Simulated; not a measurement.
A run of the program:

input.yaml

```yaml
crystal:
  lattice:
    - [-1.9001893235, 1.9001893235, 5.5070500327]
    - [1.9001893235, -1.9001893235, 5.5070500327]
    - [1.9001893235, 1.9001893235, -5.5070500327]
  atoms:
    - { symbol: La, position: [0.0, 0.0, 0.0] }
    - { symbol: Co, position: [0.25, 0.75, 0.5], spin: 2.0 }
    - { symbol: Co, position: [0.75, 0.25, 0.5], spin: -2.0 }
    - { symbol: P, position: [0.64965091, 0.64965091, 0.0] }
    - { symbol: P, position: [0.35034909, 0.35034909, 0.0] }
hamiltonian:
  xc: pbe
  pseudopotentials: { kind: paw }
magnetization:
  spin_polarized: true
kpoints:
  mp_grid: { grid: [10, 10, 10] }
scf:
  occupations: { method: fermi_dirac, width: 0.05 }
output:
  forces: true
  stress: true
  eigenvalues: true
```

Potentials or basis: built-in PAW.

Launch:

```sh
$ dft run input.yaml --threads 2 --pin off --max-ram 5632MiB --backend cpu --events-out ev --progress --plain --runs-dir out
```

Hardware: 2 threads of Arm Neoverse V1, on a shared host.

Problem. Estimate the wall time of this run.

Solution. It took 82 s on 2 threads of Arm Neoverse V1 (shared host), peak memory 0.69 GiB. Counts: scf iterations 18, plane waves 1567, k points 102, bands 36.
